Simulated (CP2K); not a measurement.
Runs of CP2K 2026.2 on CdAs2. It takes space group I4_122 (No. 98, tetragonal). Conventional cell: a = 8.038 Å, b = 8.038 Å, c = 4.726 Å, α = 90.00°, β = 90.00°, γ = 90.00°. Cd (site symmetry 222) is surrounded by 4 As at 2.72 Å. Around As (site symmetry 2) lie 2 As at 2.44 Å and 2 Cd at 2.72 Å. The cell is a database's computed one.

```tsv
task	level	potentials or basis	smearing	EPS_DEFAULT	NGRIDS	points a segment of the path (NPOINTS)	bands added on the path	MPI ranks	pressure (GPa)	largest force (eV/Å)
band structure	LDA	GTH_POTENTIALS Cd GTH-PADE-q12, As GTH-PADE-q5; TZVP-MOLOPT-PBE-GTH basis	fermi-dirac 0.0259 eV	1.0E-9	5	6	6	4	-2.7	0.01
single point	PBEsol	POTENTIAL_UZH Cd GTH-PBE-q12, As GTH-PBE-q5; TZVP-MOLOPT-PBE-GTH basis	fermi-dirac 0.05 eV	1.0E-10	4	-	-	4	0.4	0.37
band structure	r2SCAN	POTENTIAL_UZH Cd GTH-SCAN-q12, As GTH-SCAN-q5; TZVP-MOLOPT-SCAN-GTH basis	fermi-dirac 0.0259 eV	1.0E-9	4	8	4	4	(a)	0.13
band structure	PBEsol	POTENTIAL_UZH Cd GTH-PBE-q12, As GTH-PBE-q5; TZVP-MOLOPT-PBE-GTH basis	fermi-dirac 0.05 eV	1.0E-9	5	10	4	4	0.4	0.37
```

Alike in all rows: no spin polarisation; cell as given; k mesh 7 × 7 × 7.

**Question.** Fill in the values left out.

**Answer.** (a) -0.5.

Caveats: the basis of atomic orbitals isn't converged, which shifts pressures, moduli and gaps; the potentials were made for another functional, which shifts forces and pressure (some runs).

Wall-clock times with 6 atoms in the input: LDA band structure, 21 s; PBEsol single point, 21 s; PBEsol band structure, 21 s; r2SCAN band structure, 37 s. They ran on 4 MPI ranks of Arm Neoverse V2. Launch command of the longest: `OMP_NUM_THREADS=1 mpirun -n 4 cp2k.psmp -i cdas2_bands.inp -o cdas2_bands.out`. The times give a sense of scale, and aren't a controlled comparison. The hosts were shared, so the times are rough.
